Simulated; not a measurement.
Relaxed structure of THF on the (111) surface of ZnS, one molecule per 50.0 Å² (the molecule's atoms stand last):

```yaml
crystal:
  lattice:
    - [7.60169, 0.00000, 0.00000]
    - [-3.80085, 6.58326, 0.00000]
    - [0.00000, 0.00000, 27.46520]
  atoms:
    - { symbol: S, position: [0.50000, 0.00000, 0.29128] }
    - { symbol: S, position: [0.50000, 0.50000, 0.29128] }
    - { symbol: S, position: [0.00000, 0.00000, 0.29128] }
    - { symbol: S, position: [0.00000, 0.50000, 0.29128] }
    - { symbol: Zn, position: [0.16667, 0.83333, 0.31953] }
    - { symbol: Zn, position: [0.16667, 0.33333, 0.31953] }
    - { symbol: Zn, position: [0.66667, 0.83333, 0.31953] }
    - { symbol: Zn, position: [0.66667, 0.33333, 0.31953] }
    - { symbol: S, position: [0.66667, 0.83333, 0.40427] }
    - { symbol: S, position: [0.66667, 0.33333, 0.40427] }
    - { symbol: S, position: [0.16667, 0.83333, 0.40427] }
    - { symbol: S, position: [0.16667, 0.33333, 0.40427] }
    - { symbol: Zn, position: [0.33339, 0.66560, 0.42863] }
    - { symbol: Zn, position: [0.33227, 0.16777, 0.42790] }
    - { symbol: Zn, position: [0.83344, 0.66645, 0.42876] }
    - { symbol: Zn, position: [0.83444, 0.16669, 0.42883] }
    - { symbol: S, position: [0.81421, 0.68949, 0.56889] }
    - { symbol: S, position: [0.82914, 0.19524, 0.51803] }
    - { symbol: S, position: [0.30647, 0.67145, 0.51767] }
    - { symbol: S, position: [0.32176, 0.18077, 0.51908] }
    - { symbol: Zn, position: [0.50214, 0.52816, 0.53234] }
    - { symbol: Zn, position: [0.49259, 0.00760, 0.53472] }
    - { symbol: Zn, position: [0.94567, 0.55558, 0.50825] }
    - { symbol: Zn, position: [0.97560, 0.00314, 0.53323] }
    - { symbol: C, position: [0.42099, 0.21951, 0.65645] }
    - { symbol: C, position: [0.24388, 0.00105, 0.66502] }
    - { symbol: C, position: [0.31471, 0.86402, 0.64099] }
    - { symbol: O, position: [0.49953, 0.99772, 0.61467] }
    - { symbol: C, position: [0.59585, 0.18839, 0.64074] }
    - { symbol: H, position: [0.38393, 0.29250, 0.62686] }
    - { symbol: H, position: [0.45886, 0.31615, 0.68884] }
    - { symbol: H, position: [0.21515, 0.96638, 0.70397] }
    - { symbol: H, position: [0.10228, 0.97719, 0.64845] }
    - { symbol: H, position: [0.20663, 0.75601, 0.61457] }
    - { symbol: H, position: [0.35085, 0.78015, 0.66814] }
    - { symbol: H, position: [0.70509, 0.30510, 0.61601] }
    - { symbol: H, position: [0.67785, 0.17390, 0.67226] }
```

Level of theory: DFT PBE+D3(BJ), scalar-relativistic, plane waves, PAW. Plane waves to 420 eV, a k mesh through Γ of 3×3×1 on the computed 37-atom cell and Gaussian smearing (0.05 eV); no spin polarisation. The cell repeats along c with a dipole correction in the vacuum.

The slab and the molecular layer are also computed alone at these places.

**Question.** How does the adsorption energy per molecule split into interaction and deformation?

**Answer.** E_ads = -1.162 eV: interaction of the rigid parts -0.946 eV, deformation of the slab -0.200 eV, deformation of the molecule with its lateral interactions -0.016 eV.

**Question.** How much charge moves across the plane at z = 16.25 Å, midway between slab and molecule?

**Answer.** About 0.06 electrons a cell move down to the slab; half the integral of |Δρ| is 0.35 e.

**Question.** How does the density difference (whole less rigid parts, positive where electrons gather), summed over the plane, run along c?

**Answer.**
| z (Å) | Δρ (e/Å) |
| --- | --- |
| 6.01 | 0.000 |
| 6.29 | 0.001 |
| 6.44 | 0.001 |
| 6.72 | 0.002 |
| 6.87 | 0.002 |
| 7.15 | 0.003 |
| 7.44 | 0.002 |
| 7.58 | -0.001 |
| 7.87 | -0.008 |
| 8.01 | -0.009 |
| 8.30 | -0.005 |
| 8.58 | -0.002 |
| 8.73 | -0.004 |
| 9.01 | -0.009 |
| 9.16 | -0.010 |
| 9.44 | -0.008 |
| 9.73 | -0.001 |
| 9.87 | 0.003 |
| 10.16 | 0.009 |
| 10.30 | 0.010 |
| 10.59 | 0.008 |
| 10.73 | 0.006 |
| 11.01 | 0.004 |
| 11.30 | 0.004 |
| 11.44 | 0.003 |
| 11.73 | -0.002 |
| 11.87 | -0.005 |
| 12.16 | -0.011 |
| 12.45 | -0.009 |
| 12.59 | -0.005 |
| 12.87 | 0.007 |
| 13.02 | 0.013 |
| 13.30 | 0.022 |
| 13.59 | 0.027 |
| 13.73 | 0.025 |
| 14.02 | 0.011 |
| 14.16 | -0.001 |
| 14.45 | 0.001 |
| 14.73 | 0.038 |
| 14.88 | 0.037 |
| 15.16 | -0.004 |
| 15.31 | -0.017 |
| 15.59 | 0.008 |
| 15.88 | 0.057 |
| 16.02 | 0.071 |
| 16.31 | 0.043 |
| 16.45 | -0.008 |
| 16.74 | -0.037 |
| 17.02 | 0.040 |
| 17.17 | 0.004 |
| 17.45 | -0.049 |
| 17.59 | -0.050 |
| 17.88 | -0.028 |
| 18.02 | -0.022 |
| 18.31 | -0.021 |
| 18.60 | -0.024 |
| 18.74 | -0.023 |
| 19.03 | -0.018 |
| 19.17 | -0.015 |
| 19.45 | -0.010 |
| 19.74 | -0.006 |
| 19.88 | -0.005 |
| 20.17 | -0.003 |
| 20.31 | -0.002 |
| 20.60 | -0.001 |
| 20.88 | -0.001 |
| 21.03 | 0.000 |
| 21.31 | 0.000 |
| 21.46 | 0.000 |
| 21.74 | 0.000 |

Spin polarisation was left out, and a magnetic state may lie lower.

Wall times, where recorded: PBE+D3(BJ) cell relaxation (2 atoms), 3.5 s; PBE+D3(BJ) single point (3 runs, 13 to 37 atoms), 8.3 to 55 s each; PBE+D3(BJ) relaxation (4 runs, 13 to 37 atoms), 52 s to 25 min each. They ran on 4 threads of various Arm Neoverse and Intel Xeon processors. Launch command of the longest: `dft run input.yaml --threads 4 --pin off --max-ram 10240MiB --backend cpu --events-out ev --progress --plain --runs-dir out`. Each time covers all that its run computed. The hosts were shared, so the times are rough. The program was a development build.
